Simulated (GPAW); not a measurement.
# BaO (Fm-3m) in GPAW: convergence with smearing function

Aim: find how far smearing function must go before the results for BaO settle, at LDA. This setting moves, with any that are tied to it; all else stays.

All numbers are computed with GPAW 26.7.0; they aren't measurements. Logs are shortened: lines on timing, memory, paths and dates and some standing lists are left out, and cuts for length are marked. The log counts tension as positive stress, the text compression.

## Step 1: The structure

It takes space group Fm-3m (No. 225, cubic). The conventional cell has a = 5.500 Å, b = 5.500 Å, c = 5.500 Å, α = 90.00°, β = 90.00°, γ = 90.00°. Ba (site symmetry m-3m) has 6 O at 2.75 Å as nearest neighbours. O (site symmetry m-3m) is surrounded by 6 Ba at 2.75 Å.

## Step 2: With smearing function fermi-dirac

run.py

```python
from ase.dft.bandgap import bandgap
from ase.io import read, write
from ase.units import GPa
from gpaw import GPAW, PW

atoms = read('POSCAR')

calc = GPAW(mode=PW(800),
            xc='LDA',
            kpts={'size': (8, 8, 8), 'gamma': True},
            occupations={'name': 'fermi-dirac', 'width': 0.1},
            nbands=16,
            convergence={'density': 1e-05, 'energy': 1e-05},
            maxiter=100,
            txt='gpaw.txt')
atoms.calc = calc
energy = atoms.get_potential_energy()
forces = atoms.get_forces()
stress = atoms.get_stress()
calc.write('gs.gpw')
write('result.traj', atoms)
print(f'Energy: {energy:.6f} eV')
print('Forces (eV/A):')
print(forces.round(4))
print('Stress (GPa):', (stress / GPa).round(3))
print('Fermi level:', round(calc.get_fermi_level(), 4), 'eV')
print(f'Gap: {bandgap(calc)[0]:.4f} eV, direct: {bandgap(calc, direct=True)[0]:.4f} eV')
```

POSCAR

```
BaO
1.0
    0.0000000000      2.7500000000      2.7500000000
    2.7500000000      0.0000000000      2.7500000000
    2.7500000000      2.7500000000      0.0000000000
Ba O
1 1
Direct
    0.0000000000      0.0000000000      0.0000000000
    0.5000000000      0.5000000000      0.5000000000
```

Potentials or basis: the program's PAW data sets (release 1.2.1) made for this functional, pw.

Run with:

```bash
$ OMP_NUM_THREADS=1 python run.py
```

It took 25 s on 1 thread of Arm Neoverse V1, shared host; peak memory 0.17 GiB.

The run converged. Its results:

| Property | Result |
| --- | --- |
| Free energy | -13.3571 eV |
| Pressure | -1.6 GPa |
| Band gap on the k mesh | 1.79 eV, direct |

## Step 3: With smearing function gaussian

run.py: that of step 2 with these lines changed.

```diff
@@ -10,3 +10,3 @@
             kpts={'size': (8, 8, 8), 'gamma': True},
-            occupations={'name': 'fermi-dirac', 'width': 0.1},
+            occupations={'name': 'methfessel-paxton', 'order': 0, 'width': 0.1},
             nbands=16,
```

POSCAR is that of step 2.

Potentials or basis: the program's PAW data sets (release 1.2.1) made for this functional, pw.

Run with:

```bash
$ OMP_NUM_THREADS=1 python run.py
```

Wall time 24 s (1 thread of Arm Neoverse V1, shared host); peak memory 0.17 GiB.

The run converged. Its results:

| Quantity | Value |
| --- | --- |
| Free energy | -13.3571 eV |
| Pressure | -1.6 GPa |
| Band gap on the k mesh | 1.79 eV, direct |

## Step 4: With smearing function marzari-vanderbilt

run.py: that of step 3 with these lines changed.

```diff
@@ -10,3 +10,3 @@
             kpts={'size': (8, 8, 8), 'gamma': True},
-            occupations={'name': 'methfessel-paxton', 'order': 0, 'width': 0.1},
+            occupations={'name': 'marzari-vanderbilt', 'width': 0.1},
             nbands=16,
```

POSCAR is that of step 3.

Run with:

```bash
$ OMP_NUM_THREADS=1 python run.py
```

Wall time 24 s (1 thread of Arm Neoverse V1, shared host); peak memory 0.17 GiB.

The run converged. Its results:

* Free energy: -13.3571 eV
* Pressure: -1.6 GPa
* Band gap on the k mesh: 1.79 eV, direct

## Step 5: With smearing function methfessel-paxton

run.py: that of step 4 with these lines changed.

```diff
@@ -10,3 +10,3 @@
             kpts={'size': (8, 8, 8), 'gamma': True},
-            occupations={'name': 'marzari-vanderbilt', 'width': 0.1},
+            occupations={'name': 'methfessel-paxton', 'width': 0.1},
             nbands=16,
```

POSCAR is that of step 4.

Run with:

```bash
$ OMP_NUM_THREADS=1 python run.py
```

Wall time 24 s (1 thread of Arm Neoverse V1, shared host); peak memory 0.17 GiB.

The run converged. Its results:

```yaml
Free_energy: -13.3571 eV
Pressure: -1.6 GPa
Band_gap_on_the_k_mesh: 1.79 eV, direct
```

## Step 6: With smearing function tetrahedron-method

run.py: that of step 5 with these lines changed.

```diff
@@ -10,3 +10,3 @@
             kpts={'size': (8, 8, 8), 'gamma': True},
-            occupations={'name': 'methfessel-paxton', 'width': 0.1},
+            occupations={'name': 'tetrahedron-method'},
             nbands=16,
```

POSCAR is that of step 5.

Potentials or basis: the program's PAW data sets (release 1.2.1) made for this functional, pw.

Run with:

```bash
$ OMP_NUM_THREADS=1 python run.py
```

Wall time 24 s (1 thread of Arm Neoverse V1, shared host); peak memory 0.17 GiB.

Results (log left out):

```yaml
Free_energy: -13.3571 eV
Pressure: -1.6 GPa
Band_gap_on_the_k_mesh: 1.79 eV, direct
```

## Step 7: With smearing function improved-tetrahedron-method

run.py: that of step 6 with these lines changed.

```diff
@@ -10,3 +10,3 @@
             kpts={'size': (8, 8, 8), 'gamma': True},
-            occupations={'name': 'tetrahedron-method'},
+            occupations={'name': 'improved-tetrahedron-method'},
             nbands=16,
```

POSCAR is that of step 6.

Run with:

```bash
$ OMP_NUM_THREADS=1 python run.py
```

Wall time 23 s (1 thread of Arm Neoverse V1, shared host); peak memory 0.17 GiB.

The run converged. Its results:

| Item | Value |
| --- | --- |
| Free energy | -13.3571 eV |
| Pressure | -1.6 GPa |
| Band gap on the k mesh | 1.79 eV, direct |

## Step 8: With smearing function fixed

run.py: that of step 7 with these lines changed.

```diff
@@ -10,3 +10,3 @@
             kpts={'size': (8, 8, 8), 'gamma': True},
-            occupations={'name': 'improved-tetrahedron-method'},
+            occupations={'width': 0.0},
             nbands=16,
```

POSCAR is that of step 7.

Potentials or basis: the program's PAW data sets (release 1.2.1) made for this functional, pw.

Run with:

```bash
$ OMP_NUM_THREADS=1 python run.py
```

gpaw.txt:

```text
__  _  _
 | _ |_)|_||  |
 |__||  | ||/\| - 26.7.0

Input parameters:
  mode=PW(ecut=800.0),
  convergence={'density': 1e-05, 'energy': 1e-05},
  kpts=MonkhorstPack(size=(8, 8, 8), gamma=True),
  maxiter=100,
  nbands=16,
  occupations=Occupations(width=0.0),
  xc=XC(name='LDA')

Diagonalizing LCAO Hamiltonian
Converting LCAO to pw mode

                O

       Ba

Atoms  # Å, Bohr magnetons
|   | symbol |        x |        y |        z |    initial magnetic moments |
|---|--------|----------|----------|----------|-----------------------------|
| 0 |     Ba | 0.000000 | 0.000000 | 0.000000 | ( 0.0000,  0.0000,  0.0000) |
| 1 |      O | 2.750000 | 2.750000 | 2.750000 | ( 0.0000,  0.0000,  0.0000) |

Unit cell  # Å
| periodic |        x |        y |        z |  lengths |    angles |
|----------|----------|----------|----------|----------|-----------|
|      yes | 0.000000 | 2.750000 | 2.750000 | 3.889087 | 60.000000 |
|      yes | 2.750000 | 0.000000 | 2.750000 | 3.889087 | 60.000000 |
|      yes | 2.750000 | 2.750000 | 0.000000 | 3.889087 | 60.000000 |

Number of symmetries: 48
Symmetry operations  # r_c * U_cc + t_c -> r_c
|    | kind |            matrix            |
|----|------|------------------------------|
|  0 |  σ   |  1, 0, 0,  1, 0,-1,  1,-1, 0 |
|  1 |  C2  |  1, 0, 0,  1,-1, 0,  1, 0,-1 |
|  2 |  E   |  1, 0, 0,  0, 1, 0,  0, 0, 1 |
|  3 |  σ   |  1, 0, 0,  0, 0, 1,  0, 1, 0 |
|  4 |  C4  |  1, 0,-1,  1, 0, 0,  1,-1, 0 |
|  5 |  S6  |  1, 0,-1,  1,-1, 0,  1, 0, 0 |
|  6 |  σ   |  1, 0,-1,  0, 1,-1,  0, 0,-1 |
|  7 |  C3  |  1, 0,-1,  0, 0,-1,  0, 1,-1 |
|  8 |  S6  |  1,-1, 0,  1, 0, 0,  1, 0,-1 |
|  9 |  C4  |  1,-1, 0,  1, 0,-1,  1, 0, 0 |
| 10 |  C3  |  1,-1, 0,  0,-1, 1,  0,-1, 0 |
| 11 |  σ   |  1,-1, 0,  0,-1, 0,  0,-1, 1 |
| 12 |  σ   |  0, 1, 0,  1, 0, 0,  0, 0, 1 |
| 13 |  C4  |  0, 1, 0,  0, 1,-1, -1, 1, 0 |
| 14 |  C3  |  0, 1, 0,  0, 0, 1,  1, 0, 0 |
| 15 |  S6  |  0, 1, 0, -1, 1, 0,  0, 1,-1 |
| 16 |  C2  |  0, 1,-1,  1, 0,-1,  0, 0,-1 |
| 17 |  σ   |  0, 1,-1,  0, 1, 0, -1, 1, 0 |
| 18 |  S4  |  0, 1,-1,  0, 0,-1,  1, 0,-1 |
| 19 |  C4  |  0, 1,-1, -1, 1, 0,  0, 1, 0 |
| 20 |  C3  |  0, 0, 1,  1, 0, 0,  0, 1, 0 |
| 21 |  σ   |  0, 0, 1,  0, 1, 0,  1, 0, 0 |
| 22 |  S6  |  0, 0, 1,  0,-1, 1, -1, 0, 1 |
| 23 |  C4  |  0, 0, 1, -1, 0, 1,  0,-1, 1 |
| 24 |  S4  |  0, 0,-1,  1, 0,-1,  0, 1,-1 |
| 25 |  C3  |  0, 0,-1,  0, 1,-1,  1, 0,-1 |
| 26 |  C2  |  0, 0,-1,  0,-1, 0, -1, 0, 0 |
| 27 |  S6  |  0, 0,-1, -1, 0, 0,  0,-1, 0 |
| 28 |  S4  |  0,-1, 1,  1,-1, 0,  0,-1, 0 |
| 29 |  C4  |  0,-1, 1,  0, 0, 1, -1, 0, 1 |
| 30 |  C2  |  0,-1, 1,  0,-1, 0,  1,-1, 0 |
| 31 |  σ   |  0,-1, 1, -1, 0, 1,  0, 0, 1 |
| 32 |  C3  |  0,-1, 0,  1,-1, 0,  0,-1, 1 |
| 33 |  S6  |  0,-1, 0,  0, 0,-1, -1, 0, 0 |
| 34 |  S4  |  0,-1, 0,  0,-1, 1,  1,-1, 0 |
| 35 |  C2  |  0,-1, 0, -1, 0, 0,  0, 0,-1 |
| 36 |  C2  | -1, 1, 0,  0, 1, 0,  0, 1,-1 |
| 37 |  S6  | -1, 1, 0,  0, 1,-1,  0, 1, 0 |
| 38 |  S4  | -1, 1, 0, -1, 0, 1, -1, 0, 0 |
| 39 |  C3  | -1, 1, 0, -1, 0, 0, -1, 0, 1 |
| 40 |  S6  | -1, 0, 1,  0, 0, 1,  0,-1, 1 |
| 41 |  C2  | -1, 0, 1,  0,-1, 1,  0, 0, 1 |
| 42 |  C3  | -1, 0, 1, -1, 1, 0, -1, 0, 0 |
| 43 |  S4  | -1, 0, 1, -1, 0, 0, -1, 1, 0 |
| 44 |  C2  | -1, 0, 0,  0, 0,-1,  0,-1, 0 |
| 45 |  i   | -1, 0, 0,  0,-1, 0,  0, 0,-1 |
| 46 |  σ   | -1, 0, 0, -1, 1, 0, -1, 0, 1 |
| 47 |  C2  | -1, 0, 0, -1, 0, 1, -1, 1, 0 |

BZ-sampling:
  Number of BZ points: 512
  Number of IBZ points: 29

  Monkhorst-Pack size: [8, 8, 8]
  Monkhorst-Pack shift: [0.0625, 0.0625, 0.0625]

K-points  # in reciprocal-cell coordinates
|     |                                coordinates |     weight |
|-----|--------------------------------------------|------------|
|   0 | (  0.00000000,   0.00000000,   0.00000000) | 0.00195312 |
|   1 | (  0.12500000,   0.12500000,   0.00000000) | 0.01171875 |
|   2 | (  0.12500000,   0.12500000,   0.12500000) | 0.01562500 |
|   3 | (  0.25000000,   0.12500000,   0.12500000) | 0.02343750 |
|   4 | (  0.25000000,   0.25000000,   0.00000000) | 0.01171875 |
|   5 | (  0.25000000,   0.25000000,   0.12500000) | 0.04687500 |
|   6 | (  0.25000000,   0.25000000,   0.25000000) | 0.01562500 |
|   7 | (  0.37500000,   0.25000000,  -0.37500000) | 0.04687500 |
|   8 | (  0.37500000,   0.25000000,   0.12500000) | 0.04687500 |
|   9 | (  0.37500000,   0.25000000,   0.25000000) | 0.04687500 |
| ... |                                            |            |
|  28 | (  0.50000000,   0.50000000,   0.50000000) | 0.00781250 |

Plane wave coefficients: 2162
Cutoff: 800.0 eV

Spin-components: 1 (collinear spins)
Bands:           16
Projectors:      11
Spin-degeneracy: 2
Datatype:        complex128

Parallelization:
  kpt:    1
  domain: 1
  band:   1

Density:
  Valence electrons: 16.0
  Components: 1
  Grid points: [27 27 27]
  Charge: 0.0  # |e|

Potential:
  Grid points: [27 27 27]

species:
  Ba:
    name:    Barium
    Z:       56.0
    valence: 10
    core:    46
    charge:  0.0  # [|e|]
    compensation charges:
      type: gauss
      rc: 0.37  # [Å]
      lmax: 2
    cutoffs:
      filter: 2.06  # [Å]
      core: 2.33  # [Å]
    projectors
    | kind |    occ | energy [eV] | rcut [Å] |
    |------|--------|-------------|----------|
    |   5s |  2.000 |     -33.774 |    1.164 |
    |   6s |  2.000 |      -3.346 |    1.164 |
    |   5p |  6.000 |     -18.813 |    1.164 |
    |    p |        |       0.000 |    1.164 |
    |    d |        |       0.000 |    1.164 |
    |    d |        |      27.211 |    1.164 |

    Using partial waves for Ba as LCAO basis

  O:
    name:    Oxygen
    Z:       8.0
    valence: 6
    core:    2
    charge:  0.0  # [|e|]
    compensation charges:
      type: gauss
      rc: 0.21  # [Å]
      lmax: 2
    cutoffs:
      filter: 1.17  # [Å]
      core: 0.83  # [Å]
    projectors
    | kind |    occ | energy [eV] | rcut [Å] |
    |------|--------|-------------|----------|
    |   2s |  2.000 |     -23.752 |    0.688 |
    |   2p |  4.000 |      -9.195 |    0.598 |
    |    s |        |       3.459 |    0.688 |
    |    p |        |      18.016 |    0.598 |
    |    d |        |       0.000 |    0.619 |

    Using partial waves for O as LCAO basis

Reference energy: -223135.681621  # eV

eigensolver:
  PPCG
  Converge bands: occupied
  niter=2

density mixing:
  MSR1-Mixer
  Pratt-step length: 0.05
  Maximum mixing coefficient: 0.75
  Old densities: 10
  SVD Regularization: 0.005
  Good broyden scale: 1.0
  Trust region scale: 1.0
  Backstep threshold: 4.0
  History deletion threshold: 6.0
  Fourier metric: weight=20.0, sigma=0.015

occupation numbers:
  # Zero width

poisson solver:
  ecut: 6400.0  # eV

xc functional:
  name: None

convergence criteria:
- Maximum integral of absolute [dens]ity change: 1e-05 electrons / valence electron
- Maximum [total energy] change in last 3 cyles: 1e-05 eV / valence electron
- Maximum integral of absolute [eigenst]ate change: 4e-08 eV^2 / valence electron
maximum number of iterations: 100

SCF iterations
|iter     | |      energy | eigst |  dens |
|---------|-|-------------|-------|-------|
|iter:   1| |  -15.205012 | +0.51 |       |
|iter:   2| |  -14.642270 | -1.88 | -0.89 |
|iter:   3| |  -13.425230 | -1.27 | -0.96 |
|iter:   4| |  -13.374335 | -2.33 | -1.39 |
|iter:   5| |  -13.358262 | -3.26 | -1.63 |
|iter:   6| |  -13.357100 | -4.27 | -2.42 |
|iter:   7| |  -13.357080 | -5.01 | -2.85 |
|iter:   8| |  -13.357070c| -6.29 | -3.43 |
|iter:   9| |  -13.357070c| -7.43c| -4.21 |
|iter:  10| |  -13.357070c| -8.35c| -4.99 |
|iter:  11| |  -13.357070c| -9.33c| -5.61c|

Converged in 11 steps
Energy contributions relative to reference atoms: (reference = -223135.681621)

Energy contributions:
  Kinetic:          13.718363
  Coulomb:         -11.451323
  Zero:              0.172107
  External:          0.000000
  Xc:              -15.796216
  Entropy:           0.000000
  Spinorbit:         0.000000
  ----------------------------
  Free energy:     -13.357070
  Extrapolated:    -13.357070

dipole moment: (-33.197160, -33.197160, -33.197160)  # |e|*Ang

Fermi level: 7.873
Eigenvalues  # (at kpt = [0.000, 0.000, 0.000])
| band index |      eig [eV] | occ [0-2] |
|------------|---------------|-----------|
|          0 |       -18.818 |     2.000 |
|          1 |        -7.759 |     2.000 |
|          2 |        -3.252 |     2.000 |
|          3 |        -3.252 |     2.000 |
|          4 |        -3.252 |     2.000 |
|          5 |         6.540 |     2.000 |
[... 8 lines left out ...]
|         14 |        16.424 |     0.000 |
|         15 |        25.464 |     0.000 |

Gap: 1.786 eV
Transition (v -> c):
  (s=0, k=24, n=7, [0.50, 0.50, 0.00]) -> (s=0, k=24, n=8, [0.50, 0.50, 0.00])
No difference between direct/indirect transitions

Forces  # eV/Ang
|        x |        y |        z |
|----------|----------|----------|
| -0.00000 | -0.00000 | -0.00000 |  # Ba   0
|  0.00000 | -0.00000 |  0.00000 |  # O    1

Stress tensor  # eV/Ang^3
|        x |         y |         z |
|----------|-----------|-----------|
| 0.010187 |  0.000000 |  0.000000 |
| 0.000000 |  0.010187 | -0.000000 |
| 0.000000 | -0.000000 |  0.010187 |

# Writing to gs.gpw (mode='')
```

stdout:

```text
Energy: -13.357070 eV
Forces (eV/A):
[[-0. -0. -0.]
 [ 0. -0.  0.]]
Stress (GPa): [ 1.632  1.632  1.632 -0.     0.     0.   ]
Fermi level: 7.8735 eV
Gap: 1.7860 eV, direct: 1.7860 eV
```

It took 23 s on 1 thread of Arm Neoverse V1, shared host; peak memory 0.17 GiB.

Results:

| Property | Result |
| --- | --- |
| Free energy | -13.3571 eV |
| Pressure | -1.6 GPa |
| Band gap on the k mesh | 1.79 eV, direct |

## Step 9: Result

| smearing function | energy less the tightest run, at zero smearing (meV/atom) | SCF cycles | CPU time (s) | peak memory (GiB) |
| --- | --- | --- | --- | --- |
| fermi-dirac | 0.00 | 11 | 25 | 0.17 |
| gaussian | 0.00 | 11 | 24 | 0.17 |
| marzari-vanderbilt | 0.00 | 11 | 24 | 0.17 |
| methfessel-paxton | 0.00 | 11 | 24 | 0.17 |
| tetrahedron-method | 0.00 | 11 | 24 | 0.17 |
| improved-tetrahedron-method | 0.00 | 11 | 23 | 0.17 |
| fixed | 0.00 | 11 | 23 | 0.17 |

Against the tightest run, the energy stays within 1 meV/atom from fermi-dirac on. The tightest run that finished is the yardstick and may itself not be fully converged.

Caveats: spin-orbit coupling is left out, which moves the levels of the heavy elements.
